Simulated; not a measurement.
# In2Pt (Damiaoite) (Fm-3m): notebook

Runs on In2Pt (Damiaoite). Level: PBE. Tasks: single point.

All numbers are computed with an electronic-structure code; they aren't measurements. Logs are shortened: lines on timing, memory, paths and dates and some standing lists are left out, and cuts for length are marked.

## 1. Starting point

Symmetry: Fm-3m, No. 225, cubic system. Conventional cell: a = 6.364 Å, b = 6.364 Å, c = 6.364 Å, α = 90.00°, β = 90.00°, γ = 90.00°. Pt (site symmetry m-3m) is surrounded by 8 In at 2.76 Å. In (site symmetry -43m) has 4 Pt at 2.76 Å as nearest neighbours.

## 2. Single point, PBE

Input file input.yaml:

```yaml
crystal:
  lattice:
    - [0.0, 3.182, 3.182]
    - [3.182, 0.0, 3.182]
    - [3.182, 3.182, 0.0]
  atoms:
    - { symbol: Pt, position: [0.0, 0.0, 0.0] }
    - { symbol: In, position: [0.75, 0.75, 0.75] }
    - { symbol: In, position: [0.25, 0.25, 0.25] }
hamiltonian:
  xc: pbe
  pseudopotentials: { kind: paw }
kpoints:
  mp_grid: { grid: [7, 7, 7] }
scf:
  occupations: { method: gaussian, width: 0.012 }
output:
  forces: true
  stress: true
  eigenvalues: true
```

Potentials or basis: built-in PAW.

On the command line:

```console
dft run input.yaml --threads 2 --pin off --max-ram 5632MiB --backend cpu --events-out ev --progress --plain --runs-dir out
```

Log:

```text
Warning: RAYON_NUM_THREADS=2 ignored (pool sized by the plan → 2); use --threads N
Engine: dft, aarch64-unknown-linux-gnu
Pseudopotentials: kind: paw
Pseudopotential: Pt, paw, valence charge 18, recommended cutoff 420 eV (normal), Pt.paw
Pseudopotential: In, paw, valence charge 13, recommended cutoff 420 eV (normal), In.paw
Functional definition: PBE
  parameter kappa = 0.804
  parameter beta = 0.06672455060314922
  exchange = pbe_x(kappa = kappa, mu = beta*pi^2/3)
  correlation = pbe_c(beta = beta)
Crystal: 3 atoms, lattice volume = 64.436 Å³
Basis set: ecut = 420 eV, 1243 PW (Γ), exchange–correlation on 64×64×64 points (8 copies of the dense FFT grid, shifted against one another)
Bands: 27, of which v1, the nominal top of the filled ones, is band 22 counted from 1 (21 counted from 0)
Symmetry: 48 space group operations
Space group: Fm-3m (ITA 225), of the structure as read, at distance tolerance 4.0e-5 Å
k-points: 20 of 343
Non-local potential: Pt, projectors of the file, l = 0: 3, l = 1: 2, l = 2: 2, l = 3: 1
Non-local potential: In, projectors of the file, l = 0: 2, l = 1: 2, l = 2: 2, l = 3: 2
PAW form: soft (Blöchl's): semilocal exchange-correlation on the pseudo side does not see the compensation charge
PAW one-centre angular grid: Pt, 590 points (default); XC on 64 Gauss nodes
PAW one-centre angular grid: In, 590 points (default); XC on 64 Gauss nodes
Initial density: superposition of atomic densities (neutral atoms: chi_scale 0, normalization atom), corrected by the library's trained network
Initial wavefunctions: pseudopotential atomic-orbital guess
Functional: x = pbe(κ = 0.804, μ = 0.2195149727645171), c = pbe(β = 0.06672455060314922)
SCF iter   1: F=—  HF=-23720.050861 eV  |F-HF|=—  |Δ(HF+E_count)|=         —  Δρ=1.12e-3  dr2=5.35e-4  ethr=1.77e-3  ⟨swp⟩=6.3  Hψ=2277  notcnv=0
preconditioner: auto → LDOS  [insulator: Δε(μ)=0.161 eV  Ē_g=14.123 eV  σ=0.012 eV  W_gap=0.79  n_scr=14 (ndim 8)  ℏωp=27.8 eV  f_vac=0.035  D(μ)=9.46/eV (n_scr^D=168)  ε∞_Penn≈4.9  β→1.0]
SCF iter   2: F=—  HF=-23720.051434 eV  |F-HF|=—  |Δ(HF+E_count)|=   5.73e-4  Δρ=3.99e-4  dr2=1.25e-4  ethr=1.22e-6  ⟨swp⟩=3.0  Hψ=1340  notcnv=0  defer=26
SCF iter   3: F=—  HF=-23720.051471 eV  |F-HF|=—  |Δ(HF+E_count)|=   3.69e-5  Δρ=2.76e-4  dr2=7.30e-5  ethr=2.83e-7  ⟨swp⟩=2.1  Hψ=686  notcnv=0  defer=26
SCF iter   4: F=—  HF=-23720.051475 eV  |F-HF|=—  |Δ(HF+E_count)|=   3.98e-6  Δρ=1.17e-4  dr2=1.48e-5  ethr=1.66e-7  ⟨swp⟩=2.2  Hψ=709  notcnv=0  defer=26
SCF iter   5: F=—  HF=-23720.051478 eV  |F-HF|=—  |Δ(HF+E_count)|=   3.33e-6  Δρ=5.90e-5  dr2=3.94e-6  ethr=3.36e-8  ⟨swp⟩=2.0  Hψ=662  notcnv=0  defer=26
SCF iter   6: F=—  HF=-23720.051478 eV  |F-HF|=—  |Δ(HF+E_count)|=   5.14e-8  Δρ=3.78e-5  dr2=1.31e-6  ethr=8.96e-9  ⟨swp⟩=2.0  Hψ=847  notcnv=0  defer=26
SCF iter   7: F=—  HF=-23720.051478 eV  |F-HF|=—  |Δ(HF+E_count)|=   1.92e-7  Δρ=1.75e-5  dr2=3.31e-7  ethr=2.98e-9  ⟨swp⟩=2.0  Hψ=850  notcnv=0  defer=26
SCF iter   8: F=-23720.051478 eV  HF=-23720.051478 eV  |F-HF|=7.41e-8  |Δ(HF+E_count)|=   1.38e-7  Δρ=6.04e-6  dr2=2.76e-8  ethr=2.27e-10  ⟨swp⟩=6.5  Hψ=2255  notcnv=0
SCF 1 converged in 8 iterations: F = -23720.051478 eV  dr2 = 2.76e-8
SCF converged after 8 iterations
Free energy (F): -23720.051478 eV
Harris-Foulkes:  -23720.051478 eV  (|F-HF|=7.41e-8)
Internal energy: -23720.050797 eV  (E = F + TS)
E sigma→0 (E₀):  -23720.051138 eV
Entropy (-TS):   -0.000681 eV (-0.227 meV/atom)
Fermi energy:    13.674932 eV
--- Per-component energies (eV) ---
  E_band       = -261.197328
  E_kinetic    = 1128.572283
  E_local      = -4324.683368  (includes V_loc(G=0)·N_el)
  E_nonlocal   = 933.807314
  E_hartree    = 1701.719768
  E_xc         = -694.444766
  E_vxc        = -504.337536  (∫ρ·V_xc dr)
  E_paw        = -17765.315941  (= ΣΔE_a)
  E_vpaw       = -898.005041  (= ΣTr[D̂ρ^β])
  E_aug_tail   = 0.000239  (compensation charges beyond the density's cutoff)
  E_ewald      = -4699.706327
  E_smearing   = -0.000681  (= −TS)
  E_closure    = -0.000000  (closes the sum)
  Σ components = -23720.051478   (vs F -23720.051478, Δ=0.00e0)
--- Forces (eV/Å), atoms counted from 1 ---
  atom   1  Pt    -0.00000000     0.00000000    -0.00000000
  atom   2  In     0.00000000     0.00000000    -0.00000000
  atom   3  In    -0.00000000     0.00000000     0.00000000
  max |Σ_I F_I| component: 3.24e-17 eV/Å
--- Stress (GPa, compression-positive) ---
        5.615940      -0.000000       0.000000
        0.000000       5.615940       0.000000
        0.000000      -0.000000       5.615940
  P = ⅓ Tr σ = 5.6159 GPa (56.159 kbar)
--- Band table (eV; the first three rows and the last of 20) ---
  k-point 0: bands = ["-84.6954", "-38.9481", "-38.9481", "-38.9481", "-1.1309", "-1.1309", "-0.9419", "-0.9419", "-0.9419", "-0.6173", "-0.6173", "-0.6173", "-0.3831", "-0.3831", "3.6906", "9.3909", "9.3909", "9.3909", "10.7579", "10.7579", "14.7084", "18.0956", "18.0956", "18.0956", "18.4047", "18.4047", "18.4047"]
  k-point 1: bands = ["-84.6954", "-38.9482", "-38.9481", "-38.9481", "-1.0953", "-1.0953", "-0.9425", "-0.9253", "-0.9253", "-0.6320", "-0.6320", "-0.6240", "-0.4232", "-0.4232", "3.9508", "9.0849", "9.4907", "9.4907", "10.7111", "10.7111", "14.4670", "15.9897", "17.0169", "17.0169", "18.8318", "18.9764", "18.9764"]
  k-point 2: bands = ["-84.6954", "-38.9485", "-38.9481", "-38.9481", "-0.9955", "-0.9955", "-0.9232", "-0.8790", "-0.8790", "-0.6743", "-0.6743", "-0.6624", "-0.5322", "-0.5322", "4.7000", "8.4150", "9.6935", "9.6935", "10.6653", "10.6653", "12.3553", "15.9270", "15.9270", "16.2343", "18.0095", "18.7315", "18.7315"]
  k-point 19: bands = ["-84.6954", "-38.9486", "-38.9485", "-38.9481", "-0.9582", "-0.9517", "-0.9376", "-0.8556", "-0.7676", "-0.7568", "-0.7180", "-0.6519", "-0.6161", "-0.5658", "7.5014", "7.7965", "8.9807", "9.6125", "10.4757", "10.6593", "11.1309", "11.3984", "12.8675", "17.3414", "19.2295", "19.8485", "20.9569"]
```

It took 1.1 s on 2 threads of Arm Neoverse V2, shared host; peak memory 0.34 GiB.

Results:

```yaml
Free_energy: -23720.0515 eV
Pressure: 5.6 GPa
Band_gap_on_the_k_mesh: none (metal or under the smearing width)
```

## 3. Single point, PBE

input.yaml: that of step 2 with these lines changed.

```diff
@@ -15,3 +15,3 @@
 scf:
-  occupations: { method: gaussian, width: 0.012 }
+  occupations: { method: gaussian, width: 0.013 }
 output:
```

Potentials or basis: built-in PAW.

On the command line:

```console
dft run input.yaml --threads 2 --pin off --max-ram 5632MiB --backend cpu --events-out ev --progress --plain --runs-dir out
```

Log:

```text
Warning: RAYON_NUM_THREADS=2 ignored (pool sized by the plan → 2); use --threads N
Engine: dft, aarch64-unknown-linux-gnu
Pseudopotentials: kind: paw
Pseudopotential: Pt, paw, valence charge 18, recommended cutoff 420 eV (normal), Pt.paw
Pseudopotential: In, paw, valence charge 13, recommended cutoff 420 eV (normal), In.paw
Functional definition: PBE
  parameter kappa = 0.804
  parameter beta = 0.06672455060314922
  exchange = pbe_x(kappa = kappa, mu = beta*pi^2/3)
  correlation = pbe_c(beta = beta)
Crystal: 3 atoms, lattice volume = 64.436 Å³
Basis set: ecut = 420 eV, 1243 PW (Γ), exchange–correlation on 64×64×64 points (8 copies of the dense FFT grid, shifted against one another)
Bands: 27, of which v1, the nominal top of the filled ones, is band 22 counted from 1 (21 counted from 0)
Symmetry: 48 space group operations
Space group: Fm-3m (ITA 225), of the structure as read, at distance tolerance 4.0e-5 Å
k-points: 20 of 343
Non-local potential: Pt, projectors of the file, l = 0: 3, l = 1: 2, l = 2: 2, l = 3: 1
Non-local potential: In, projectors of the file, l = 0: 2, l = 1: 2, l = 2: 2, l = 3: 2
PAW form: soft (Blöchl's): semilocal exchange-correlation on the pseudo side does not see the compensation charge
PAW one-centre angular grid: Pt, 590 points (default); XC on 64 Gauss nodes
PAW one-centre angular grid: In, 590 points (default); XC on 64 Gauss nodes
Initial density: superposition of atomic densities (neutral atoms: chi_scale 0, normalization atom), corrected by the library's trained network
Initial wavefunctions: pseudopotential atomic-orbital guess
Functional: x = pbe(κ = 0.804, μ = 0.2195149727645171), c = pbe(β = 0.06672455060314922)
SCF iter   1: F=—  HF=-23720.050918 eV  |F-HF|=—  |Δ(HF+E_count)|=         —  Δρ=1.12e-3  dr2=5.35e-4  ethr=1.77e-3  ⟨swp⟩=6.3  Hψ=2277  notcnv=0
preconditioner: auto → LDOS  [insulator: Δε(μ)=0.161 eV  Ē_g=14.123 eV  σ=0.013 eV  W_gap=0.79  n_scr=14 (ndim 8)  ℏωp=27.8 eV  f_vac=0.035  D(μ)=8.73/eV (n_scr^D=136)  ε∞_Penn≈4.9  β→1.0]
SCF iter   2: F=—  HF=-23720.051494 eV  |F-HF|=—  |Δ(HF+E_count)|=   5.77e-4  Δρ=3.89e-4  dr2=1.17e-4  ethr=1.22e-6  ⟨swp⟩=3.0  Hψ=1340  notcnv=0  defer=26
SCF iter   3: F=—  HF=-23720.051529 eV  |F-HF|=—  |Δ(HF+E_count)|=   3.42e-5  Δρ=2.64e-4  dr2=6.63e-5  ethr=2.65e-7  ⟨swp⟩=2.1  Hψ=683  notcnv=0  defer=26
SCF iter   4: F=—  HF=-23720.051532 eV  |F-HF|=—  |Δ(HF+E_count)|=   3.57e-6  Δρ=1.07e-4  dr2=1.23e-5  ethr=1.51e-7  ⟨swp⟩=2.1  Hψ=657  notcnv=0  defer=26
SCF iter   5: F=—  HF=-23720.051535 eV  |F-HF|=—  |Δ(HF+E_count)|=   2.84e-6  Δρ=5.20e-5  dr2=3.05e-6  ethr=2.79e-8  ⟨swp⟩=2.0  Hψ=660  notcnv=0  defer=26
SCF iter   6: F=—  HF=-23720.051535 eV  |F-HF|=—  |Δ(HF+E_count)|=   3.27e-8  Δρ=3.31e-5  dr2=9.78e-7  ethr=6.93e-9  ⟨swp⟩=2.0  Hψ=850  notcnv=0  defer=26
SCF iter   7: F=—  HF=-23720.051535 eV  |F-HF|=—  |Δ(HF+E_count)|=   1.38e-7  Δρ=1.48e-5  dr2=2.36e-7  ethr=2.22e-9  ⟨swp⟩=2.0  Hψ=848  notcnv=0  defer=26
SCF iter   8: F=-23720.051535 eV  HF=-23720.051535 eV  |F-HF|=4.75e-8  |Δ(HF+E_count)|=   9.70e-8  Δρ=4.90e-6  dr2=1.82e-8  ethr=2.27e-10  ⟨swp⟩=6.3  Hψ=2207  notcnv=0
SCF 1 converged in 8 iterations: F = -23720.051535 eV  dr2 = 1.82e-8
SCF converged after 8 iterations
Free energy (F): -23720.051535 eV
Harris-Foulkes:  -23720.051535 eV  (|F-HF|=4.75e-8)
Internal energy: -23720.050797 eV  (E = F + TS)
E sigma→0 (E₀):  -23720.051166 eV
Entropy (-TS):   -0.000738 eV (-0.246 meV/atom)
Fermi energy:    13.674346 eV
--- Per-component energies (eV) ---
  E_band       = -261.197997
  E_kinetic    = 1128.572577
  E_local      = -4324.684876  (includes V_loc(G=0)·N_el)
  E_nonlocal   = 933.807642
  E_hartree    = 1701.720875
  E_xc         = -694.444790
  E_vxc        = -504.337565  (∫ρ·V_xc dr)
  E_paw        = -17765.316137  (= ΣΔE_a)
  E_vpaw       = -898.005236  (= ΣTr[D̂ρ^β])
  E_aug_tail   = 0.000239  (compensation charges beyond the density's cutoff)
  E_ewald      = -4699.706327
  E_smearing   = -0.000738  (= −TS)
  E_closure    = -0.000000  (closes the sum)
  Σ components = -23720.051535   (vs F -23720.051535, Δ=0.00e0)
--- Forces (eV/Å), atoms counted from 1 ---
  atom   1  Pt    -0.00000000     0.00000000     0.00000000
  atom   2  In     0.00000000    -0.00000000     0.00000000
  atom   3  In     0.00000000    -0.00000000    -0.00000000
  max |Σ_I F_I| component: 7.40e-17 eV/Å
--- Stress (GPa, compression-positive) ---
        5.615957       0.000000       0.000000
       -0.000000       5.615957      -0.000000
        0.000000      -0.000000       5.615957
  P = ⅓ Tr σ = 5.6160 GPa (56.160 kbar)
--- Band table (eV; the first three rows and the last of 20) ---
  k-point 0: bands = ["-84.6954", "-38.9481", "-38.9481", "-38.9481", "-1.1309", "-1.1309", "-0.9419", "-0.9419", "-0.9419", "-0.6173", "-0.6173", "-0.6173", "-0.3831", "-0.3831", "3.6906", "9.3909", "9.3909", "9.3909", "10.7579", "10.7579", "14.7084", "18.0956", "18.0956", "18.0956", "18.4047", "18.4047", "18.4047"]
  k-point 1: bands = ["-84.6954", "-38.9483", "-38.9481", "-38.9481", "-1.0953", "-1.0953", "-0.9425", "-0.9253", "-0.9253", "-0.6320", "-0.6320", "-0.6240", "-0.4232", "-0.4232", "3.9508", "9.0849", "9.4907", "9.4907", "10.7110", "10.7110", "14.4669", "15.9896", "17.0169", "17.0169", "18.8318", "18.9764", "18.9764"]
  k-point 2: bands = ["-84.6954", "-38.9485", "-38.9481", "-38.9481", "-0.9955", "-0.9955", "-0.9232", "-0.8790", "-0.8790", "-0.6743", "-0.6743", "-0.6624", "-0.5322", "-0.5322", "4.7000", "8.4150", "9.6935", "9.6935", "10.6653", "10.6653", "12.3553", "15.9270", "15.9270", "16.2342", "18.0094", "18.7315", "18.7315"]
  k-point 19: bands = ["-84.6954", "-38.9486", "-38.9485", "-38.9482", "-0.9582", "-0.9517", "-0.9376", "-0.8556", "-0.7676", "-0.7568", "-0.7180", "-0.6519", "-0.6161", "-0.5658", "7.5014", "7.7965", "8.9806", "9.6125", "10.4757", "10.6592", "11.1309", "11.3984", "12.8675", "17.3414", "19.2295", "19.8485", "20.9569"]
```

Wall time 1.1 s (2 threads of Arm Neoverse V2, shared host); peak memory 0.34 GiB.

Results:

```
Free energy            : -23720.0515 eV
Pressure               : 5.6 GPa
Band gap on the k mesh : none (metal or under the smearing width)
```

Levels at points of the mesh, in eV from the Fermi level:
```tsv
k point	band 18	band 19	band 20	band 21	band 22	band 23	band 24	band 25	band 26	band 27
(0.00, 0.00, 0.00)	-4.28	-2.92	-2.92	1.03	4.42	4.42	4.42	4.73	4.73	4.73
```

The run has no spin-orbit coupling, so splittings on Pt are missing.

## 4. Single point, PBE

input.yaml: that of step 3 with these lines changed.

```diff
@@ -15,3 +15,3 @@
 scf:
-  occupations: { method: gaussian, width: 0.013 }
+  occupations: { method: gaussian, width: 0.014 }
 output:
```

On the command line:

```console
dft run input.yaml --threads 2 --pin off --max-ram 5632MiB --backend cpu --events-out ev --progress --plain --runs-dir out
```

Run time: 1.1 s. Hardware: 2 threads of Arm Neoverse V2, shared host; peak memory 0.34 GiB.

It converged, with:

| Item | Value |
| --- | --- |
| Free energy | -23720.0516 eV |
| Pressure | 5.6 GPa |
| Band gap on the k mesh | none (metal or under the smearing width) |

Levels at points of the mesh, in eV from the Fermi level:
| k point | band 19 | band 20 | band 21 | band 22 | band 23 | band 24 | band 25 | band 26 |
| --- | --- | --- | --- | --- | --- | --- | --- | --- |
| (0.00, 0.00, 0.00) | -2.92 | -2.92 | 1.03 | 4.42 | 4.42 | 4.42 | 4.73 | 4.73 |

The run has no spin-orbit coupling, so splittings on Pt are missing.

## 5. Single point, PBE

input.yaml: that of step 4 with these lines changed.

```diff
@@ -15,3 +15,3 @@
 scf:
-  occupations: { method: gaussian, width: 0.014 }
+  occupations: { method: gaussian, width: 0.015 }
 output:
```

On the command line:

```console
dft run input.yaml --threads 2 --pin off --max-ram 5632MiB --backend cpu --events-out ev --progress --plain --runs-dir out
```

Wall time 1.1 s (2 threads of Arm Neoverse V2, shared host); peak memory 0.34 GiB.

Results (log left out):

| Property | Result |
| --- | --- |
| Free energy | -23720.0516 eV |
| Pressure | 5.6 GPa |
| Band gap on the k mesh | none (metal or under the smearing width) |

Levels at points of the mesh, in eV from the Fermi level:
```csv
k point,band 18,band 19,band 20,band 21,band 22,band 23,band 24,band 25,band 26,band 27
"(0.00, 0.00, 0.00)",-4.28,-2.92,-2.92,1.04,4.42,4.42,4.42,4.73,4.73,4.73
```

Spin-orbit coupling is left out, which matters for the levels of Pt.

## 6. Overview

```tsv
smearing	gap on the mesh (eV)	pressure (GPa)
gaussian 0.012 eV	none	5.6
gaussian 0.013 eV	none	5.6
gaussian 0.014 eV	none	5.6
gaussian 0.015 eV	none	5.6
```

Alike in all rows: task single point; level PBE; potentials or basis built-in PAW; no spin polarisation; cell as given; k mesh 7 × 7 × 7; cutoff (eV) 420.

Every run on the cell as given and a fine mesh finds a metal.

Absolute energies hang on the potentials; compare differences alone.
